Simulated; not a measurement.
V3S: competing structures

Method: DFT PBE, scalar-relativistic, plane waves, PAW. Settings: cutoff 420 eV, Γ-centred meshes spaced at most about 0.3 Å⁻¹, and about 0.25 Å⁻¹ or finer for metals (2π included), Gaussian smearing. No spin polarisation.

Energies over the elements count from the elements' standard structures at the same level, with no fitted energy shifts.

All energies are static (0 K, no zero-point motion). Larger cells and other orderings weren't all tried, so the list isn't exhaustive. The k mesh leaves some 4 meV/atom of noise in the energy of each metallic cell. In Pm-3m at 12.5 Å³/atom, Fm-3m, Im-3m, Pm-3m at 20.1 Å³/atom an odd number of electrons in the primitive cell allows no gap without spin; a larger cell or a magnetic state could open one. A magnetic state wasn't ruled out in cells without spin, among them Pm-3m at 20.1 Å³/atom. No Hubbard U is applied to the 3d shell of V. The reference form of S is held partly by dispersion forces, which this level lacks.

Invented guesses and database cells were relaxed alike, and ends that match in structure were merged. ΔE counts from the first row. Coordination counts V atoms around S (those within 1.25 times the shortest such distance or 1.15 times the sum of covalent radii, 1.27 where that leaves under three; a plus sign parts nearer from farther groups). The ends were matched against large subsets of the Crystallography Open Database and the Materials Project, so a missing match doesn't prove that a structure is unreported.

```
#                reached from          type and space group  atoms  Å³/atom  coordination  ΔE (meV/atom)  gap on mesh (eV)       in databases
1    a Materials Project cell            P4_2/nbc (No. 133)     32     12.6           S 8              0              0.00  Materials Project
2  a cell as deposited in COD               I-42m (No. 121)     16     12.7           S 8              3              0.00                COD
3          Cr3Ga type (Pm-3n)               Pm-3n (No. 223)      8     12.2          S 12            200              0.00           no match
4          Pt3Pb type (Pm-3m)               Pm-3m (No. 221)      4     12.5          S 12            429              0.00           no match
5          Li3Sb type (Fm-3m)  BiF3 (D0_3), Fm-3m (No. 225)      4     12.4         S 8+6            589              0.00           no match
6                 random cell               Im-3m (No. 229)      4     14.3           S 6            919              0.00           no match
7           ReO3 type (Pm-3m)    anti-ReO3, Pm-3m (No. 221)      4     20.1           S 6           1468              0.00           no match
```

The first two are tied within the noise. The first: Space group P4_2/nbc (No. 133), tetragonal, a = 9.322 Å, c = 4.643 Å. Around V on its first site lie 2 S at 2.36 Å, 1 V at 2.37 Å and 11 V at 2.74–2.92 Å; V on its second site is surrounded by 2 S at 2.36 Å, 7 V at 2.62–2.76 Å, 4 V at 2.92–3.05 Å and 2 S at 3.01 Å; V on its third site is surrounded by 4 S at 2.38–2.39 Å, 5 V at 2.62–2.84 Å and 6 V at 3.02–3.05 Å; S has 8 V at 2.36–2.39 Å and 2 V at 3.01 Å. Its energy over the elements is −0.56 eV/atom. It lies below the elements, which doesn't yet make it stable against other compounds or structures. The Crystallography Open Database (COD) lists a cell that the form in I-42m (No. 121) matches; that form lies 3 meV/atom higher at this level, which the functional's error, temperature or pressure may reverse in nature.

Space group P4_2/nbc:1 (No. 133). a = 9.322 Å, b = 9.322 Å, c = 4.643 Å, α = 90.00°, β = 90.00°, γ = 90.00°
| atom | site | symmetry | x | y | z |
| --- | --- | --- | --- | --- | --- |
| V | 8j | ..2 | 0.0899 | 0.5899 | 0.5000 |
| V | 8j | ..2 | 0.7975 | 0.2975 | 0.0000 |
| V | 8h | .2. | 0.0000 | 0.8531 | 0.7500 |
| S | 8i | .2. | 0.0000 | 0.2094 | 0.2500 |

The second: Space group I-42m (No. 121), tetragonal, a = 9.440 Å, c = 4.548 Å. Around V on a site of symmetry m lie 2 S at 2.37 Å, 1 V at 2.44 Å and 11 V at 2.69–2.94 Å; around V on a second site of symmetry m lie 2 S at 2.33 Å, 11 V at 2.64–3.08 Å and 2 S at 3.08 Å; V on a site of symmetry 2 is surrounded by 4 S at 2.36–2.40 Å, 3 V at 2.68–2.69 Å and 8 V at 2.87–3.08 Å; S is surrounded by 8 V at 2.33–2.40 Å. Counting V atoms around S, the first and the second both have S 8. Cells relaxed within their symmetry can be saddle points.
